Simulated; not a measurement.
The system is Mg5Se.

```
Se Mg
1.0
     5.42047   -1.72051    0.00000
     5.42047    1.72051    0.00000
    -2.39049    0.00000    7.55143
Se Mg
1 5
Direct
  0.58323 0.58323 0.70353
  0.27959 0.27959 0.67299
  0.95013 0.95013 0.45440
  0.65687 0.65687 0.29167
  0.33964 0.33964 0.10467
  0.02386 0.02386 0.93941
```

The cell comes from a database or a generator and needn't be the stable form of this composition.

| Property | Result |
| --- | --- |
| Program | unnamed code |
| Task | relaxation of cell and atoms |
| Functional | PBEsol |
| Dispersion | D3(BJ)-ATM |
| Potentials or basis | built-in PAW |
| Cutoff | 420 eV (not typed: the program's choice for these potentials) |
| k mesh | 8 × 8 × 4 |
| Occupations | fermi-dirac, width 0.05 eV |
| Spin | no spin polarisation |

At the start: volume 23.47 Å³/atom.

Problem. How do energy, volume and symmetry change on relaxing?

Solution. It ends after 7 steps and the volume is 21.67 Å³/atom (-7.7 %); space group Cm (No. 8, to 0.05 Å).

The path:
```tsv
step	energy change (eV)	largest force (eV/Å)	volume (Å³)
1	0.0000	0.1119	140.85
2	-0.0965	0.0604	132.11
3	-0.1037	0.0275	129.95
4	-0.1046	0.0135	130.19
5	-0.1048	0.0353	130.19
6	-0.1052	0.0088	129.99
7	-0.1048	0.0091	129.99
```

Final structure:
```
Se Mg
1.0
     5.25097   -1.70323    0.06860
     5.25097    1.70323    0.06860
    -2.22017    0.00000    7.23832
Se Mg
1 5
Cartesian
  4.6313 0.0000 5.1647
  1.5158 0.0000 4.9047
  8.9805 0.0000 3.4060
  6.2137 0.0000 2.2403
  3.2578 0.0000 0.7796
  -1.8740 0.0000 6.8148
```

Caveat: the plane-wave basis is chosen anew once the cell has moved, so the energies of steps on either side of that aren't comparable; pairwise dispersion overbinds metals, which lowers pressure and volume; the PAW data sets come from PBE, with cores solved anew for the run's functional, which leaves a small shift of forces and pressure.

The run behind this (6 atoms in its input) needed 1.9 min of wall time on 2 threads of Intel Xeon Platinum 8375C (Ice Lake), with a peak memory of 0.67 GiB. The command was `dft run input.yaml --threads 2 --pin off --max-ram 5632MiB --backend cpu --events-out ev --progress --plain --runs-dir out`. The host was shared, and the program was a development build.
